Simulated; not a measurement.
**LiBr: pressure against volume**

LiBr, P6_3mc, a = 4.189 Å, c = 6.750 Å. This isn't the usual stable structure of the compound. The program: PBE, PAW, 420 eV, Γ-centred 6×6×4 mesh on 4 atoms, Gaussian smearing 0.02 eV; no spin polarisation. Shape and atoms are relaxed at each volume; pressure is positive in compression.

| V (Å³/atom) | P (GPa) |
| --- | --- |
| 22.570 | 3.27 |
| 23.340 | 2.25 |
| 24.109 | 1.38 |
| 24.879 | 0.64 |
| 25.648 | 0.01 |
| 26.417 | -0.53 |
| 27.187 | -0.99 |
| 28.213 | ? |

**Question.** Take V0 = 25.648 Å³/atom, count pressures from its P0 = 0.01 GPa, fit the third-order Birch–Murnaghan form to the other rows, and predict the missing pressure.

**Answer.** With the Eulerian strain f = ½[(V0/V)^(2/3) − 1] and y = (P − P0)/[3f(1 + 2f)^(5/2)], the form is the line y = B0 + 1.5 B0 (B0′ − 4) f. Rows (f, y): 0.04448, 19.74; 0.03244, 19.67; 0.02106, 19.56; 0.01025, 19.47; -0.00975, 19.39; -0.01905, 19.28. Means f = 0.01324, y = 19.518; Σ(Δf)² = 0.002986, ΣΔfΔy = 0.02095; the slope is their ratio. y = 19.43 + 7.018 f GPa, so B0 = 19.4 GPa and B0′ = 4 + 2 × (7.018)/(3 × 19.43) = 4.24. At V = 28.213, f = -0.03078, y = 19.214 and P = -1.50 GPa. The run gave -1.51 GPa, so the fit is 0.01 GPa too high, a small miss on the scale of the series. The form still works here, 22 % of the fitted range beyond its end.

Wall times with 4 atoms in the input, where recorded: PBE cell relaxation, 4 s on 2 threads of Intel Xeon Platinum 8559C (Emerald Rapids); PBE fixed-volume relaxation (7 runs), 4.9 to 6.4 s each on one thread (processor not recorded). This isn't a like-for-like benchmark. Some hosts were shared, and the program was a development build.
